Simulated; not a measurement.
A plane-wave DFT run (scalar-relativistic PAW potentials unless the input names others): input and command.

```yaml
crystal:
  lattice:
    - [3.7474249287, 0.0, 0.0]
    - [0.0, 3.7474249287, 0.0]
    - [0.0, 0.0, 5.3093584811]
  atoms:
    - { symbol: "Y", position: [0.5, 0.0, 0.714949678] }
    - { symbol: "Y", position: [0.0, 0.5, 0.285050322] }
    - { symbol: O, position: [0.0, 0.0, 0.5] }
    - { symbol: O, position: [0.5, 0.5, 0.5] }
    - { symbol: F, position: [0.5, 0.5, 0.0] }
    - { symbol: F, position: [0.0, 0.0, 0.0] }
basis:
  ecutwfc: 420
kpoints:
  mp_grid: { grid: [6, 6, 4] }
hamiltonian:
  xc: pbe
  hubbard: { sites: [{ species: "Y", l: d, u_eff: -5.0 }] }
scf:
  occupations: { method: gaussian, width: 0.02 }
  max_iter: 100
output:
  forces: true
  eigenvalues: true
  stress: true
```

```bash
dft run input.yaml --threads 1 --pin off --max-ram 2560MiB --backend cpu --events-out ev --progress --plain --runs-dir out
```

Abridged log:
```
Basis set: ecut = 420 eV, 1465 PW (Γ), exchange–correlation on 54×54×72 points (8 copies of the dense FFT grid, shifted against one another)
Bands: 30, of which v1, the nominal top of the filled ones, is band 24 counted from 1 (23 counted from 0)
Symmetry: 16 space group operations
k-points: 30 of 144
SCF iter   1: F=—  HF=-10480.313112 eV  |F-HF|=—  |Δ(HF+E_count)|=         —  Δρ=2.67e-1  dr2=6.93e1  ethr=3.10e-3  ⟨swp⟩=6.0  Hψ=3773  notcnv=0
SCF iter   2: F=—  HF=-10471.226129 eV  |F-HF|=—  |Δ(HF+E_count)|=    9.09e0  Δρ=1.19e-1  dr2=7.80e0  ethr=3.10e-3  ⟨swp⟩=4.0  Hψ=2504  notcnv=0  defer=56
SCF iter   3: F=—  HF=-10469.130994 eV  |F-HF|=—  |Δ(HF+E_count)|=    2.10e0  Δρ=4.18e-2  dr2=2.09e0  ethr=3.10e-3  ⟨swp⟩=2.4  Hψ=1946  notcnv=0  defer=58
SCF iter   4: F=—  HF=-10468.430141 eV  |F-HF|=—  |Δ(HF+E_count)|=   7.01e-1  Δρ=1.96e-2  dr2=5.66e-1  ethr=3.10e-3  ⟨swp⟩=3.2  Hψ=1981  notcnv=0  defer=56
SCF iter   5: F=—  HF=-10468.308450 eV  |F-HF|=—  |Δ(HF+E_count)|=   1.22e-1  Δρ=1.08e-2  dr2=1.01e-1  ethr=1.18e-3  ⟨swp⟩=2.6  Hψ=1410  notcnv=0  defer=56
SCF iter   6: F=—  HF=-10468.285983 eV  |F-HF|=—  |Δ(HF+E_count)|=   2.25e-2  Δρ=2.45e-3  dr2=3.60e-3  ethr=2.10e-4  ⟨swp⟩=2.7  Hψ=1623  notcnv=0  defer=56
SCF iter   7: F=—  HF=-10468.288416 eV  |F-HF|=—  |Δ(HF+E_count)|=   2.43e-3  Δρ=4.64e-4  dr2=1.60e-4  ethr=7.50e-6  ⟨swp⟩=2.7  Hψ=1589  notcnv=0  defer=56
SCF iter   8: F=—  HF=-10468.288549 eV  |F-HF|=—  |Δ(HF+E_count)|=   1.33e-4  Δρ=8.44e-5  dr2=4.93e-6  ethr=3.33e-7  ⟨swp⟩=2.0  Hψ=1301  notcnv=0  defer=56
SCF iter   9: F=—  HF=-10468.288558 eV  |F-HF|=—  |Δ(HF+E_count)|=   8.44e-6  Δρ=2.29e-5  dr2=5.47e-7  ethr=1.03e-8  ⟨swp⟩=2.2  Hψ=1517  notcnv=0  defer=56
SCF iter  10: F=-10468.288558 eV  HF=-10468.288558 eV  |F-HF|=4.70e-9  |Δ(HF+E_count)|=   1.29e-7  Δρ=3.06e-6  dr2=4.08e-9  ethr=2.08e-10  ⟨swp⟩=11.5  Hψ=4762  notcnv=0
SCF 1 converged in 10 iterations: F = -10468.288558 eV  dr2 = 4.08e-9
SCF converged after 10 iterations
Free energy (F): -10468.288558 eV
Harris-Foulkes:  -10468.288558 eV  (|F-HF|=4.70e-9)
Internal energy: -10468.288558 eV  (E = F + TS)
E sigma→0 (E₀):  -10468.288558 eV
Fermi energy:    10.943155 eV
--- Forces (eV/Å), atoms counted from 1 ---
  atom   1  Y      0.00000000     0.00000000    -0.19716869
  atom   2  Y      0.00000000     0.00000000     0.19716869
  atom   3  O      0.00000000     0.00000000     0.00000000
  atom   4  O      0.00000000     0.00000000     0.00000000
  atom   5  F      0.00000000     0.00000000     0.00000000
  atom   6  F      0.00000000     0.00000000     0.00000000
--- Stress (GPa, compression-positive) ---
        7.406508       0.000000       0.000000
        0.000000       7.406508       0.000000
        0.000000       0.000000       7.989083
  P = ⅓ Tr σ = 7.6007 GPa (76.007 kbar)
Occupation matrices written to <dir>
```

Q: What should be changed?

A: The fault is an enormous or negative U (hamiltonian.hubbard: not typed → {"sites": [{"species": "Y", "l": "d", "u_eff": -5.0}]}, the first being the value of the sound run). Setting it back cures it. The run converged all the same, with an energy at zero smearing 1.2 eV/atom below the reference's (the Hamiltonian itself differs), pressure 7.60 GPa, largest force 0.197 eV/Å, gap on the mesh 4.62 eV, so convergence alone doesn't show that an input is right. A reference run on usual settings, whose relaxation ended at this geometry, converged, and the end of its own relaxation has pressure 14.25 GPa, largest force 0.001 eV/Å, gap on the mesh 5.34 eV (its cell was held, or driven to that pressure on purpose).

The run took 2.5 s on 1 thread of AMD EPYC 9R45 96-Core Processor (Zen 5), on a shared host, peak memory 0.46 GiB.